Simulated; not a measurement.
## One cell, several codes and potentials: ErB2Ir3

System: ErB₂Ir₃ (parent space group No. 12, strained and rattled), 12 atoms in the cell.

```yaml
crystal:
  lattice:
    - [0.16493, -0.00457, -6.02828]
    - [5.26743, 0.02993, -0.03354]
    - [2.60777, -4.49325, -0.02077]
  atoms:
    - { symbol: B, position: [0.15033, 0.75840, 0.39679] }
    - { symbol: B, position: [0.14181, 0.07137, 0.74478] }
    - { symbol: Ir, position: [0.40162, 0.93798, 0.55300] }
    - { symbol: Ir, position: [0.40045, 0.42951, 0.55954] }
    - { symbol: Ir, position: [0.41894, 0.92414, 0.05949] }
    - { symbol: Er, position: [0.14575, 0.44686, 0.06224] }
    - { symbol: B, position: [0.66178, 0.77855, 0.38840] }
    - { symbol: B, position: [0.65745, 0.06917, 0.72577] }
    - { symbol: Ir, position: [0.88943, 0.92151, 0.56241] }
    - { symbol: Ir, position: [0.88693, 0.41823, 0.56977] }
    - { symbol: Ir, position: [0.91780, 0.92494, 0.05876] }
    - { symbol: Er, position: [0.64693, 0.42751, 0.06090] }
```
Lattice in Å, positions in fractions of it.

All runs use PBE; k-mesh 2×3×3 Γ-centred; Fermi–Dirac smearing of 0.15 eV; no spin polarisation; no spin–orbit coupling. The program's pressures include its basis correction.

```csv
run,pressure (GPa),Fz on B2 (eV/Å)
"unnamed code hand-made PAW, 760 eV",43.45,-2.209
"built-in PAW soft set 1, 420 eV",43.36,-2.208
"built-in PAW hard set, 700 eV",43.32,-2.206
```

**Question.** What does the all-electron calculation give for these quantities?

**Answer.** All-electron LAPW, inner shells by Dirac's equation: pressure 43.45 GPa, Fz on B2 -2.208 eV/Å. All forces:

| atom | Fx (eV/Å) | Fy (eV/Å) | Fz (eV/Å) |
| --- | --- | --- | --- |
| B1 | -0.373 | -0.325 | -0.642 |
| B2 | 0.610 | 1.619 | -2.208 |
| Ir3 | -0.452 | 0.121 | 0.804 |
| Ir4 | 0.056 | -0.539 | -0.017 |
| Ir5 | 0.533 | 0.064 | 1.040 |
| Er6 | -1.095 | 0.014 | -0.499 |
| B7 | -1.246 | -0.059 | 1.475 |
| B8 | 1.700 | -0.604 | 1.386 |
| Ir9 | -0.336 | 0.700 | -2.209 |
| Ir10 | 0.464 | 0.729 | -0.744 |
| Ir11 | 0.298 | -1.726 | 1.717 |
| Er12 | -0.159 | 0.007 | -0.102 |

The k-mesh is coarse, so these values belong to this mesh and can lie far from the converged ones. The open f shell is treated without spin here, so this is a model state and not the ground state.
